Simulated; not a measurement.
# CuTe: why energy differences converge before total energies

Method: DFT PBEsol, scalar-relativistic, plane waves, PAW.

```xyz
4
Lattice="3.1000 0.0000 0.0000 0.0000 4.0200 0.0000 0.0000 0.0000 6.8600" Properties=species:S:1:pos:R:3 pbc="T T T"
Cu    0.0000    2.0100    3.0801
Cu    1.5500    0.0000    3.7799
Te    0.0000    0.0000    1.5298
Te    1.5500    2.0100    5.3302
```

| Item | Value |
| --- | --- |
| Γ-centred k-mesh | 14×10×6 |
| occupation rule | Gaussian smearing, 0.1 eV |
| spin treatment | unpolarised |

A second cell has all atoms moved and the lattice slightly strained:

```yaml
crystal:
  lattice:
    - [3.08909, 0.00502, 0.01467]
    - [0.00651, 4.11185, 0.00773]
    - [0.03247, 0.01318, 6.87767]
  atoms:
    - { symbol: Cu, position: [0.01259, 0.50659, 0.45851] }
    - { symbol: Cu, position: [0.51029, 0.02194, 0.55653] }
    - { symbol: Te, position: [0.98372, 0.01286, 0.21767] }
    - { symbol: Te, position: [0.51523, 0.46787, 0.78569] }
```

It ran on a 10×8×4 mesh, another than the first cell's, which shifts the difference by nearly the same amount at every cutoff. Both were run at several values of the cutoff; energies per atom at zero smearing, errors against the largest value (420 eV), which isn't proved converged itself.

```tsv
cutoff	error, first cell (meV)	error, second cell (meV)
250 eV	1639.36	1633.66
300 eV	162.91	159.72
350 eV	7.75	7.57
```

**Question.** At the largest value the second cell lies 42.92 meV/atom above the first. What is the error of that difference at each value, and where does each quantity come within 1 meV/atom?

**Answer.** The error of the difference is the second cell's error less the first's:
```csv
cutoff,difference (meV),its error (meV)
250 eV,37.21,-5.70
300 eV,39.73,-3.19
350 eV,42.73,-0.18
```

No value below the largest brings the first cell's total energy within 1 meV/atom, while the difference is there from 350 eV on. Most of the error cancels, by a factor of about 51 in the median. A missing short wave mostly misdescribes the region near each nucleus, which both cells share; what doesn't cancel comes largely from the change of volume and bonding.

1 further run of this set isn't shown, and 1 didn't finish or converge.

Timing: 8 timed runs behind this (PBEsol single point; inputs of 4 atoms) took 7.3 to 16 s of wall time each (median 11 s), on 2 threads (processor not recorded). The program was a development build.
